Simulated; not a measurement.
# Al3Ru2: tests of the settings

An exercise on one series of results from a longer session: the logs are not shown, and one member is left open.

Computed with an electronic-structure code (DFT r2SCAN, scalar-relativistic, plane waves, PAW for the base; runs at other levels say so in their headings and inputs, unless a step's input says otherwise).

1 further run of the same task is left out (set aside as unsound or not needed).

### The starting structure

Symmetry: I4/mmm, No. 139, tetragonal system. Conventional cell: a = 3.078 Å, b = 3.078 Å, c = 14.286 Å, α = 90.00°, β = 90.00°, γ = 90.00°. Al (site symmetry 4/mmm) is surrounded by 8 Ru at 2.65 Å and 2 Al at 2.77 Å. Around Al (site symmetry 4mm) lie 5 Ru at 2.51 to 2.86 Å and 5 Al at 2.70 to 2.77 Å. Ru (site symmetry 4mm) has 9 Al at 2.51 to 2.86 Å in its first shell of neighbours.

Coordinates:

```
Al Ru
1.0
    -1.53890    1.53890    7.14310
     1.53890   -1.53890    7.14310
     1.53890    1.53890   -7.14310
Al Ru
3 2
Direct
  0.00000 0.00000 0.00000
  0.80618 0.80618 0.00000
  0.19382 0.19382 0.00000
  0.60587 0.60587 0.00000
  0.39413 0.39413 0.00000
```

Source of the structure: the Materials Project (structure only). It is taken as it stands there.

### The base run, which the others are set against

input.yaml

```yaml
crystal:
  lattice:
    - [-1.538900875, 1.538900875, 7.14310203]
    - [1.538900875, -1.538900875, 7.14310203]
    - [1.538900875, 1.538900875, -7.14310203]
  atoms:
    - { symbol: Al, position: [0.0, 0.0, 0.0] }
    - { symbol: Al, position: [0.80618462, 0.80618462, 0.0] }
    - { symbol: Al, position: [0.19381538, 0.19381538, 0.0] }
    - { symbol: Ru, position: [0.60586857, 0.60586857, 0.0] }
    - { symbol: Ru, position: [0.39413143, 0.39413143, 0.0] }
basis:
  ecutwfc: 500
kpoints:
  mp_grid: { grid: [16, 16, 16] }
hamiltonian:
  xc: r2scan
scf:
  occupations: { method: gaussian, width: 0.1 }
output:
  forces: true
  stress: true
  eigenvalues: true
  populations: true
```

It was run beforehand and gave: -2681.2966 eV/atom at zero smearing, pressure -0.22 GPa, largest force 0.009 eV/Å, no gap on the mesh, in 7 SCF cycles and 2.5 min.

Set-up of the first run:

input.yaml

```yaml
crystal:
  lattice:
    - [-1.538900875, 1.538900875, 7.14310203]
    - [1.538900875, -1.538900875, 7.14310203]
    - [1.538900875, 1.538900875, -7.14310203]
  atoms:
    - { symbol: Al, position: [0.0, 0.0, 0.0] }
    - { symbol: Al, position: [0.80618462, 0.80618462, 0.0] }
    - { symbol: Al, position: [0.19381538, 0.19381538, 0.0] }
    - { symbol: Ru, position: [0.60586857, 0.60586857, 0.0] }
    - { symbol: Ru, position: [0.39413143, 0.39413143, 0.0] }
basis:
  ecutwfc: 420
kpoints:
  mp_grid: { grid: [16, 16, 16] }
hamiltonian:
  xc: lda
scf:
  occupations: { method: gaussian, width: 0.1 }
output:
  forces: true
  stress: true
  eigenvalues: true
```

Command:

```
dft run input.yaml --threads 1 --pin off --max-ram 2560MiB --backend cpu --events-out ev --progress --plain --runs-dir out
```

Steps of the session up to this table: Functional: LDA; Functional set to PBE; Functional set to PBEsol.

One table of the session follows, with a row left open; its other results are not shown here.

It belongs to the step «The sweep of the functional side by side». 

```
functional  largest force (eV/Å)
    r2SCAN                 0.009
       LDA                 0.150
       PBE                 0.082
    PBEsol                     ?
```

Estimate the missing values for PBEsol.

As computed: largest force (eV/Å): 0.032. In the column «largest force (eV/Å)» it lies between r2SCAN (0.009) and PBE (0.082).

Wall time of the runs with 5 atoms in the input, where recorded: PBEsol single point, 52 s; LDA single point, 56 s; PBE single point, 58 s; r2SCAN single point (3 runs), 3 to 9.1 min each; r2SCAN single point with spin-orbit coupling, 16 min. They ran on one thread of Intel Xeon at 2.5 GHz (Skylake/Cascade Lake). The times give a sense of scale, and aren't a controlled comparison. The hosts were shared with other jobs. The program was a development build.
